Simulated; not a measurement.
# H: response to strain

Aim: deform H (z strained by +1 % at fixed volume) and compute stress, forces and field gradients with LAPW, PAW and all-electron datasets made for the crystal.

Method: DFT r²SCAN, scalar-relativistic.

1 further run of the same task is left out (it didn't finish).

**1. The system as given**

Symmetry: I4/mmm, No. 139, tetragonal system. Conventional cell: a = 3.383 Å, b = 3.383 Å, c = 4.117 Å, α = 90.00°, β = 90.00°, γ = 90.00°. Around H (site symmetry 4mm) lie 1 H at 0.74 Å.

As a file:

```cif
data_structure
_symmetry_space_group_name_H-M 'I4/mmm'
_symmetry_Int_Tables_number 139
_cell_length_a 3.3831
_cell_length_b 3.3831
_cell_length_c 4.1169
_cell_angle_alpha 90.000
_cell_angle_beta 90.000
_cell_angle_gamma 90.000
_cell_volume 47.12
loop_
_atom_site_label
_atom_site_type_symbol
_atom_site_symmetry_multiplicity
_atom_site_Wyckoff_symbol
_atom_site_fract_x
_atom_site_fract_y
_atom_site_fract_z
_atom_site_occupancy
H1 H 4 e 0.00000 0.00000 0.90986 1
```

The file gives the conventional cell by its symmetry; the runs use the cell typed in the input.

Atoms are numbered in the order of the input: H1, H2.

**2. The deformed structure**

Space group I4/mmm before, I4/mmm after.

**3. Full-potential LAPW**

Contents of input.yaml:

```yaml
crystal:
  lattice:
    - [-1.6831397062, 1.6831397062, 2.0790587299]
    - [1.6831397062, -1.6831397062, 2.0790587299]
    - [1.6831397062, 1.6831397062, -2.0790587299]
  atoms:
    - { symbol: H, position: [0.90986229, 0.90986229, 0.0] }
    - { symbol: H, position: [0.09013771, 0.09013771, 0.0] }
kpoints:
  mp_grid: { grid: [12, 12, 12] }
scf:
  occupations: { method: fermi_dirac, width: 0.01 }
hamiltonian:
  xc: r2scan
  pseudopotentials: { kind: all_electron, lapw: { basis_error: 0.0005 } }
output:
  forces: true
  stress: true
  eigenvalues: true
```

**4. Frozen-core PAW**

Changes to input.yaml since step 3:

```diff
@@ -14,3 +14,3 @@
   xc: r2scan
-  pseudopotentials: { kind: all_electron, lapw: { basis_error: 0.0005 } }
+  pseudopotentials: { kind: paw }
 output:
@@ -19 +19,2 @@
   eigenvalues: true
+  efg: { contact_densities: true }
```

**5. Datasets made for this crystal**

Changes to input.yaml since step 4:

```diff
@@ -14,3 +14,3 @@
   xc: r2scan
-  pseudopotentials: { kind: paw }
+  pseudopotentials: { kind: all_electron, datasets: crystal }
 output:
```

(Steps that only read results are left out.)

**Question.** What will these runs give? Wanted: pressure; largest shear or deviatoric stress.

The runs gave:

```
                                 quantity                                              value
                                 pressure  LAPW -0.26, PAW -0.24, crystal datasets -0.25 GPa
largest shear or deviatoric stress (LAPW)                                           0.88 GPa
```

**Reading.** The largest part of the stress beyond the pressure is 0.88 GPa in size, in the zz component; the atoms are carried along and not relaxed. No run of the undeformed cell stands beside it, so the pressure holds what the given cell had before the change. PAW: stress within 0.02 GPa of LAPW, forces within 4 meV/Å. Crystal datasets: stress within 0.01 GPa of LAPW, forces within 1 meV/Å.

Timing: 3 timed runs behind this (inputs of 2 atoms) took 2.6 to 28 s of wall time each, on one thread (processor not recorded). The program was a development build.
